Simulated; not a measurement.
NbRu: the effect of functional

The system is NbRu.

```
CELL_PARAMETERS angstrom
3.03948 0.00000 0.00000
0.00000 3.03948 0.00000
0.00000 0.00000 3.42448
ATOMIC_POSITIONS crystal
Ru 0.50000 0.50000 0.50000
Nb 0.00000 0.00000 0.00000
```

The cell isn't the ideal one: volume scaled by 1.04.

Alike in all runs:

- Program: an electronic-structure code
- Task: single point
- Potentials or basis: all-electron LAPW, scalar-relativistic
- Cutoff: 249 eV (chosen from the basis error)
- Basis error allowed: 0.001 eV/atom
- k mesh: 9 × 9 × 8
- Occupations: fermi-dirac, width 0.05 eV
- Spin: no spin polarisation

**Question.** One run gave: pressure -5.3 GPa. Which functional did it use?
A. LDA
B. PBEsol
C. r2SCAN

**Answer.** B.

```tsv
functional	pressure (GPa)
LDA	-9.9
PBEsol	-5.3
r2SCAN	-0.6
```

Run times: 3 timed runs behind this (inputs of 2 atoms) needed 25 to 35 s of wall time each, on one thread of Arm Neoverse V1. The hosts were shared, and the program was a development build.
